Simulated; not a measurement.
## La₂Zr₂O₇: Electrostatic potentials at the O nuclei

Cell: a computed structure from the Materials Project (it need not be an observed phase).

```cif
data_La2Zr2O7
_symmetry_space_group_name_H-M 'Fd-3m:1'
_symmetry_Int_Tables_number 227
_cell_length_a 10.8070
_cell_length_b 10.8070
_cell_length_c 10.8070
_cell_angle_alpha 90.000
_cell_angle_beta 90.000
_cell_angle_gamma 90.000
loop_
_atom_site_label
_atom_site_type_symbol
_atom_site_symmetry_multiplicity
_atom_site_Wyckoff_symbol
_atom_site_fract_x
_atom_site_fract_y
_atom_site_fract_z
La La 16 c 0.3750 0.3750 0.1250
Zr Zr 16 d 0.3750 0.3750 0.6250
O9 O 8 a 0.7500 0.7500 0.2500
O11 O 48 f 0.2500 0.0431 0.7500
```

One atom of each set is listed; the run and its k-mesh use a cell of 22 atoms with edges of 7.64, 7.64, 7.64 Å.

The numbers come from a DFT calculation (PBE, plane waves and PAW, scalar-relativistic, 420 eV cutoff, Γ-centred 4×4×4 k-points, Fermi–Dirac smearing 0.02 eV).

The potential at a nucleus is that of all electrons and the other nuclei. A higher potential binds the core electrons more strongly, so differences between sites of one element are the initial-state part of core-level shifts.

**Question.** Rank the O sites by the potential at the nucleus, lowest first, and give each against the lowest.
A. O11: 2 Zr at 2.11 Å, angle 130°; also 2 La at 2.64 Å
B. O9: 4 La at 2.34 Å

**Answer.** A (0.00 V), B (0.22 V).

Run time: the run behind this (22 atoms in its input) took 32 s of wall time on one thread of Intel Xeon Platinum 8259CL (Skylake/Cascade Lake). Command: `dft run input.yaml --threads 1 --pin off --max-ram 2560MiB --backend cpu --events-out ev --progress --plain --runs-dir out`. The host was shared with other jobs. The program was a development build.
